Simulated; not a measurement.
**BaSnF$_{6}$: where the heat goes in a short trajectory**

These are results of DFT PBEsol, scalar-relativistic, plane waves, PAW, not measurements. Settings: plane waves to 420 eV, k-mesh 2×2×2 (shifted by 0.5, 0.5, 0.5 steps), Fermi–Dirac smearing 0.02 eV. The mesh is coarse. No spin polarisation.

16 atoms start on the lattice sites below (V = 234.3 Å³, 1.00 times the source cell's; static pressure -0.31 GPa, largest force component 0.07 eV/Å) with velocities drawn for 200 K; Langevin thermostat aiming at the same temperature, fixed cell, 50 steps of 1 fs.

```
Ba Sn F
1.0
    -3.70129   -2.13694    4.93747
     3.70129   -2.13694    4.93747
     0.00000    4.27388    4.93747
Ba Sn F
2 2 12
Cartesian
  0.0000 0.0000 0.0000
  0.0000 0.0000 7.4062
  0.0000 0.0000 3.7031
  0.0000 0.0000 11.1093
  0.3937 2.7681 7.4148
  0.3937 -1.5058 9.8836
  -2.5941 -1.0431 7.4148
  1.1072 1.0938 9.8836
  1.5009 -0.4120 4.9288
  -2.2004 1.7250 7.3976
  -1.1072 -1.0938 4.9288
  2.5941 1.0431 7.3976
  -0.3937 1.5058 4.9288
  -0.3937 -2.7681 7.3976
  2.2004 -1.7250 7.4148
  -1.5009 0.4120 9.8836
```

| t (fs) | T (K) | kinetic energy (meV/atom) | potential energy over the first frame (meV/atom) | P with the kinetic part (GPa) |
| --- | --- | --- | --- | --- |
| 0.0 | 188 | 24.2 | 0.0 | -0.13 |
| 3.0 | 182 | 23.5 | 0.7 | -0.57 |
| 6.0 | 169 | 21.8 | 2.9 | -0.94 |
| 9.0 | 145 | 18.7 | 6.3 | -1.23 |
| 12.0 | 119 | 15.4 | 9.9 | -1.44 |
| 15.0 | 94 | 12.1 | 13.0 | -1.57 |
| 18.0 | 76 | 9.9 | 14.8 | -1.66 |
| 21.0 | 69 | 8.9 | 14.9 | -1.67 |
| 24.0 | 90 | 11.6 | 13.9 | -1.61 |
| 27.0 | 104 | 13.5 | 12.5 | -1.42 |
| 30.0 | 120 | 15.5 | 11.3 | -1.14 |
| 33.0 | 132 | 17.1 | 10.9 | -0.79 |
| 36.0 | 134 | 17.3 | 11.8 | -0.41 |
| 39.0 | 117 | 15.1 | 13.9 | -0.05 |
| 42.0 | 93 | 12.0 | 16.5 | 0.27 |
| 45.0 | 70 | 9.1 | 18.8 | 0.55 |
| 48.0 | 62 | 8.1 | 20.4 | 0.68 |

T counts 3N degrees of freedom. Means over every step of the second half, not only the rows shown: T = 102 K, kinetic energy 13.1 meV/atom, potential energy 14.7 meV/atom, P = -0.30 GPa.

Does the potential energy follow equipartition for harmonic vibrations?

In a harmonic crystal each vibration holds as much potential as kinetic energy on average; T is counted on all 3N degrees of freedom here, and the thermostat also drives the centre of mass, which has no potential energy, so the share is (N − 1)/N of the kinetic energy, 12.3 meV/atom. The run has 14.7, a ratio of 1.20. That is near one, as for a crystal vibrating about its sites. So short a run gives a rough mean. T is still well under the temperature that the thermostat aims for.

Split the rise of pressure into the kinetic part and the rest. Can a thermal Grüneisen parameter be estimated?

The program counts the kinetic part as N k_B T/V = 0.10 GPa. The pressure lies 0.01 GPa over the static one in all, so the forces add -0.09 GPa. For a harmonic mode with ω ∝ V^(−γ) and an amplitude that scales with the cell, the forces add (2γ − 2/3)U/V, which needs no equipartition; when U equals the kinetic energy K, this and the kinetic part 2K/(3V) sum to the Mie–Grüneisen γE_th/V. With U = N × 14.7 meV, γ = 1/3 + V ΔP_forces/(2U) = 0.05, for harmonic vibrations a mean over the modes weighted by their potential energy, for uniform scaling of the cell (in a layered or otherwise anisotropic crystal this differs from γ under hydrostatic pressure). Most solids fall between 1 and 3, and tetrahedral, framework and layered ones often lower; anharmonic motion and pressure swings in a cell of 16 atoms make this value uncertain by tenths or more. The mean pressure differs by 1.4 GPa between the two halves of this window, worth 4.3 in γ, so slow motion isn't averaged out and the value is a rough guess.

Wall times with 16 atoms in the input: PBEsol single point, 3.2 s; PBEsol dynamics run, 90 s. They ran on 4 threads (processor not recorded). Launch command: `dft run input.yaml --threads 4 --pin off --max-ram 5120MiB --backend cpu --events-out ev --progress --plain --runs-dir out`. Each time covers all that its run computed. The program was a development build.
